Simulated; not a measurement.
# KBr: elastic constants

Aim: the elastic tensor from the stress of slightly strained cells, and the moduli that follow. Runs: cell and atoms relaxed (PAW); reference run (PAW and LAPW).

Method: DFT r²SCAN, frozen-core PAW and all-electron LAPW, scalar-relativistic unless said.

1 further run of the same task is left out (set aside as unsound or not needed).

## 1. The starting structure

Symmetry: Fm-3m, No. 225, cubic system. The conventional cell has a = 6.600 Å, b = 6.600 Å, c = 6.600 Å, α = 90.00°, β = 90.00°, γ = 90.00°. K (site symmetry m-3m) has 6 Br at 3.30 Å as nearest neighbours. Around Br (site symmetry m-3m) lie 6 K at 3.30 Å.

As a file:

```cif
data_structure
_symmetry_space_group_name_H-M 'P 1'
_symmetry_Int_Tables_number 1
_cell_length_a 4.6669
_cell_length_b 4.6669
_cell_length_c 4.6669
_cell_angle_alpha 60.000
_cell_angle_beta 60.000
_cell_angle_gamma 60.000
_cell_volume 71.87
loop_
_atom_site_label
_atom_site_type_symbol
_atom_site_fract_x
_atom_site_fract_y
_atom_site_fract_z
_atom_site_occupancy
K1 K 0.00000 0.00000 0.00000 1
Br1 Br 0.50000 0.50000 0.50000 1
```

Cartesian axes are those of the input's lattice vectors. The structure goes back to a database entry.

## 2. Cell and atoms relaxed, PAW

The input, input.yaml:

```yaml
crystal:
  lattice:
    - [0.0, 3.3, 3.3]
    - [3.3, 0.0, 3.3]
    - [3.3, 3.3, 0.0]
  atoms:
    - { symbol: K, position: [0.0, 0.0, 0.0] }
    - { symbol: Br, position: [0.5, 0.5, 0.5] }
kpoints:
  mp_grid: { grid: [12, 12, 12] }
scf:
  occupations: { method: fermi_dirac, width: 0.08 }
hamiltonian:
  xc: r2scan
  pseudopotentials: { kind: paw }
relax:
  f_tol: 0.002
  max_steps: 80
  cell: {}
output:
  forces: true
  stress: true
```

On the command line:

```console
$ dft run input.yaml --threads 1 --pin off --max-ram 2560MiB --backend cpu --events-out ev --progress --plain --runs-dir out
```

The program printed, shortened:

```text
[...]
Pseudopotentials: kind: paw
Pseudopotential: K, paw, valence charge 9, recommended cutoff 500 eV (meta_gga), K.paw
Pseudopotential: Br, paw, valence charge 7, recommended cutoff 500 eV (meta_gga), Br.paw
Functional definition: r2SCAN
[...]
Crystal: 2 atoms, lattice volume = 71.874 Å³
Basis set: ecut = 500 eV, 1837 PW (Γ), exchange–correlation on 144×144×144 points (64 copies of the dense FFT grid, shifted against one another)
Bands: 12, of which v1, the nominal top of the filled ones, is band 8 counted from 1 (7 counted from 0)
Symmetry: 48 space group operations
Space group: Fm-3m (ITA 225), of the structure as read, at distance tolerance 4.2e-5 Å
k-points: 72 of 1728
[...]
SCF iter   1: F=—  HF=-4339.299702 eV  |F-HF|=—  |Δ(HF+E_count)|=         —  Δρ=2.51e-3  dr2=3.53e-3  dr2_τ=2.29e-3  ethr=1.77e-3  ⟨swp⟩=6.4  Hψ=5890  notcnv=0
[...]
relax step   1: F+E_penalty+E_count = -4339.31322502 eV  Δ(F+E_penalty+E_count) = +0.000e0 eV  max|allowed force component| = 2.679e-30 eV/Å  Δτ_max = 0.0000 Å  P = +0.066 GPa  Ω = 71.874 Å³  (6 SCF iters, dr2 threshold 1.00e-7 eV, accepted)
[...]
relax step   2: F+E_penalty+E_count = -4339.31325426 eV  Δ(F+E_penalty+E_count) = -2.924e-5 eV  max|allowed force component| = 1.065e-29 eV/Å  Δτ_max = 0.0000 Å  P = +0.033 GPa  Ω = 72.019 Å³  energy of the carried Pulay correction = -1.604e-5 eV  (5 SCF iters, dr2 threshold 1.10e-8 eV, accepted)
[...]
relax step   3: F+E_penalty+E_count = -4339.31326934 eV  Δ(F+E_penalty+E_count) = -1.508e-5 eV  max|allowed force component| = 5.522e-30 eV/Å  Δτ_max = 0.0000 Å  P = +0.034 GPa  Ω = 72.019 Å³  stress off target by 3.36e-2 GPa  SCF on the basis re-selected at this cell (its energy is not [...]
SCF converged after 4 iterations
Free energy (F): -4339.313269 eV
[...]
E sigma→0 (E₀):  -4339.313269 eV
Fermi energy:    3.360442 eV
[...]
--- Forces (eV/Å), atoms counted from 1 ---
  atom   1  K      0.00000000    -0.00000000    -0.00000000
  atom   2  Br    -0.00000000     0.00000000     0.00000000
[...]
--- Stress (GPa, compression-positive) ---
        0.033583       0.000000      -0.000000
        0.000000       0.033583      -0.000000
       -0.000000      -0.000000       0.033583
  P = ⅓ Tr σ = 0.0336 GPa (0.336 kbar)
--- Relaxed structure (2 steps of the walk, 2 accepted, 1 SCFs on fresh bases) ---
  F+E_penalty+E_count = -4339.31326934 eV   max|allowed force component| = 5.522e-30 eV/Å   (the final SCF, on the basis selected at the relaxed cell)
  cell:  # Å, volume = 72.0195 Å³
    - [3.184607520559744e-35, 3.3022253106036565, 3.3022253106036565]
    - [3.3022253106036565, -1.273843008223897e-35, 3.3022253106036565]
    - [3.3022253106036565, 3.3022253106036565, -3.1846075205597433e-35]
  atoms:
    - { symbol: K, position: [3.799577699627596e-37, -1.1398733098882792e-37, -3.799577699627596e-37] }
    - { symbol: Br, position: [0.5000000000000001, 0.5000000000000001, 0.5000000000000001] }
```

Wall time 24 s (1 thread of Arm Neoverse V1, shared host); peak memory 0.58 GiB.

The steps of the relaxation:

```
step  energy from step 1 (eV/cell)  largest force component (eV/Å)  pressure (GPa)  volume (Å³)
   1                        0.0000                          0.0000            0.07        71.87
   2                        0.0000                          0.0000            0.03        72.02
   3                        0.0000                          0.0000            0.03        72.02
```

Step 1 is the start. Step 3 repeats the geometry before on a plane-wave basis chosen anew for that cell, so the energy can jump there without any move; the table keeps such jumps.

| input's cell | before | after | change |
| --- | --- | --- | --- |
| a (Å) | 4.667 | 4.670 | +0.1 % |
| b (Å) | 4.667 | 4.670 | +0.1 % |
| c (Å) | 4.667 | 4.670 | +0.1 % |
| volume (Å³/atom) | 35.94 | 36.01 | +0.2 % |

## 3. Reference run, PAW

The input, input.yaml:

```yaml
crystal:
  lattice:
    - [0.0, 3.3022253106, 3.3022253106]
    - [3.3022253106, 0.0, 3.3022253106]
    - [3.3022253106, 3.3022253106, 0.0]
  atoms:
    - { symbol: K, position: [0.0, 0.0, 0.0] }
    - { symbol: Br, position: [0.5, 0.5, 0.5] }
kpoints:
  mp_grid: { grid: [6, 6, 6] }
scf:
  occupations: { method: fixed }
hamiltonian:
  xc: r2scan
  pseudopotentials: { kind: paw }
elastic:
  mode: relaxed_ion
  stencil: two_point
  amplitude: 0.003
```

On the command line:

```console
$ dft run input.yaml --threads 1 --pin off --max-ram 2560MiB --backend cpu --events-out ev --progress --plain --runs-dir out
```

The program printed, shortened:

```text
[...]
[... 4 set-up lines as earlier in the session ...]
[...]
Crystal: 2 atoms, lattice volume = 72.019 Å³
Basis set: ecut = 500 eV, 1837 PW (Γ), exchange–correlation on 144×144×144 points (64 copies of the dense FFT grid, shifted against one another)
Bands: 12, of which v1, the nominal top of the filled ones, is band 8 counted from 1 (7 counted from 0)
[... 2 set-up lines as earlier in the session ...]
k-points: 16 of 216
[...]
SCF iter   1: F=—  HF=-4339.299591 eV  |F-HF|=—  |Δ(HF+E_count)|=         —  Δρ=2.49e-3  dr2=3.42e-3  dr2_τ=2.31e-3  ethr=1.77e-3  ⟨swp⟩=5.4  Hψ=1053  notcnv=0  defer=26
[...]
  moduli (Voigt/Reuss/Hill, GPa): K = 16.08/16.08/16.08   G = 10.07/7.33/8.70   E = 22.11   ν = 0.271
  mechanically stable: yes (min eigenvalue of sym C = 5.30 GPa)
  strain η (Voigt 11):  stress-route row diagonal C_11 = 39.03 GPa, energy-path curvature d²(F+E_count+ΔE)/dδ²/Ω₀ = 39.01 GPa
         δ    σ_11 (GPa)             F (eV)   n_scf  n_hpsi   n_pw
    -3.000e-3      -0.1532       -4339.3131364       8    7895   1851   relax 0 steps, max|allowed force component| 4.93e-31 eV/Å
     3.000e-3       0.0810       -4339.3132402       5    6138   1853   relax 0 steps, max|allowed force component| 7.40e-32 eV/Å
  strain η (Voigt 23):  stress-route row diagonal C_44 = 5.30 GPa, energy-path curvature d²(F+E_count+ΔE)/dδ²/Ω₀ = 5.31 GPa
         δ    σ_23 (GPa)             F (eV)   n_scf  n_hpsi   n_pw
    -3.000e-3      -0.0159       -4339.3132563       8   11714   1853   relax 0 steps, max|allowed force component| 8.87e-31 eV/Å
     3.000e-3       0.0159       -4339.3132563       5    8990   1853   relax 0 steps, max|allowed force component| 9.96e-30 eV/Å
```

It took 28 s on 1 thread of Arm Neoverse V1, shared host; peak memory 0.55 GiB.

C in GPa (Voigt order xx, yy, zz, yz, xz, xy):

```
39.0  4.6  4.6  0.0  0.0  0.0
 4.6 39.0  4.6  0.0  0.0  0.0
 4.6  4.6 39.0  0.0  0.0  0.0
 0.0  0.0  0.0  5.3  0.0  0.0
 0.0  0.0  0.0  0.0  5.3  0.0
 0.0  0.0  0.0  0.0  0.0  5.3
```

## 4. Reference run, LAPW

input.yaml, as its differences from that of step 3:

```diff
@@ -14,3 +14,3 @@
   xc: r2scan
-  pseudopotentials: { kind: paw }
+  pseudopotentials: { kind: all_electron, lapw: { basis_error: 0.001 } }
 elastic:
```

On the command line:

```console
$ dft run input.yaml --threads 1 --pin off --max-ram 2560MiB --backend cpu --events-out ev --progress --plain --runs-dir out
```

The program printed, shortened:

```text
LAPW: plane waves up to 5.990 Å⁻¹, error target 1.0e-3 eV per atom; small_component_spin mean_spin; K in spheres of 1.607 Å, 9 of its electrons in bands, Dirac shells []; Br in spheres of 1.596 Å, 25 of its electrons in bands, Dirac shells [] (how accurate: [...]
Pseudopotentials: kind: all_electron
Pseudopotential: K, LAPW, valence charge 9, lapw/all_electron/scalar/gaussian/K, Koelling and Harmon's equation, gaussian nucleus
Pseudopotential: Br, LAPW, valence charge 25, lapw/all_electron/scalar/gaussian/Br, Koelling and Harmon's equation, gaussian nucleus
[... 1 set-up line as earlier in the session ...]
[...]
davidson cushion auto → on  (no smearing: the cushion is to keep the highest requested band from converging to the state above it; pin scf.eigensolver.cushion to override)
Crystal: 2 atoms, lattice volume = 72.019 Å³
[...]
  where every solve meets its electron count the energy-path curvature estimates C_jj along a normal strain and C_jj − ¼(σ⁰_aa + σ⁰_bb) along a shear (ab), closely only under elastic.basis: deformed
  strain η (Voigt 11):  stress-route row diagonal C_11 = 38.98 GPa, energy-path curvature d²(F+E_count)/dδ²/Ω₀ = 38.97 GPa
         δ    σ_11 (GPa)             F (eV)   n_scf  n_hpsi   n_pw
    -3.000e-3      -0.1417      -87331.1496528       7   20536    274   relax 0 steps, max|allowed force component| 1.39e-31 eV/Å
     3.000e-3       0.0922      -87331.1497142       7   20404    274   relax 0 steps, max|allowed force component| 2.10e-31 eV/Å
  strain η (Voigt 23):  stress-route row diagonal C_44 = 5.35 GPa, energy-path curvature d²(F+E_count)/dδ²/Ω₀ = 5.36 GPa
         δ    σ_23 (GPa)             F (eV)   n_scf  n_hpsi   n_pw
    -3.000e-3      -0.0161      -87331.1497515       7   31798    274   relax 0 steps, max|allowed force component| 7.40e-32 eV/Å
     3.000e-3       0.0161      -87331.1497515       7   31835    274   relax 0 steps, max|allowed force component| 3.44e-30 eV/Å
```

Run time: 33 s. Hardware: 1 thread of Arm Neoverse V1, shared host; peak memory 0.36 GiB.

C in GPa (Voigt order xx, yy, zz, yz, xz, xy):

```
39.0  4.5  4.5  0.0  0.0  0.0
 4.5 39.0  4.5  0.0  0.0  0.0
 4.5  4.5 39.0  0.0  0.0  0.0
 0.0  0.0  0.0  5.4  0.0  0.0
 0.0  0.0  0.0  0.0  5.4  0.0
 0.0  0.0  0.0  0.0  0.0  5.4
```

## 5. All runs together

| run | C11 | C12 | C44 | K | G | E | Poisson ratio |
| --- | --- | --- | --- | --- | --- | --- | --- |
| ions relaxed, PAW | 39.0 | 4.6 | 5.3 | 16.1 | 8.7 | 22.1 | 0.271 |
| ions relaxed, LAPW | 39.0 | 4.5 | 5.4 | 16.0 | 8.7 | 22.2 | 0.269 |

Constants and moduli in GPa; K, G and E are Hill averages.

## 6. Summary of results

| quantity | value |
| --- | --- |
| C11 (PAW) | 39 GPa |
| C12 (PAW) | 5 GPa |
| C44 (PAW) | 5 GPa |
| bulk, shear and Young's modulus | 16, 9, 22 GPa |
| Debye temperature from sound speeds | 172 K |
| universal anisotropy index | 1.87 |

**Reading.** All eigenvalues are positive, so the crystal is mechanically stable; by PAW K = 16 and G = 9 GPa, K/G = 1.85, on the ductile side of Pugh's rough line at 1.75, which was drawn for metals. Young's modulus runs from 14 to 38 GPa with direction. Cautions: frozen-core PAW files fitted under PBE, their cores solved anew for the functional of the run.
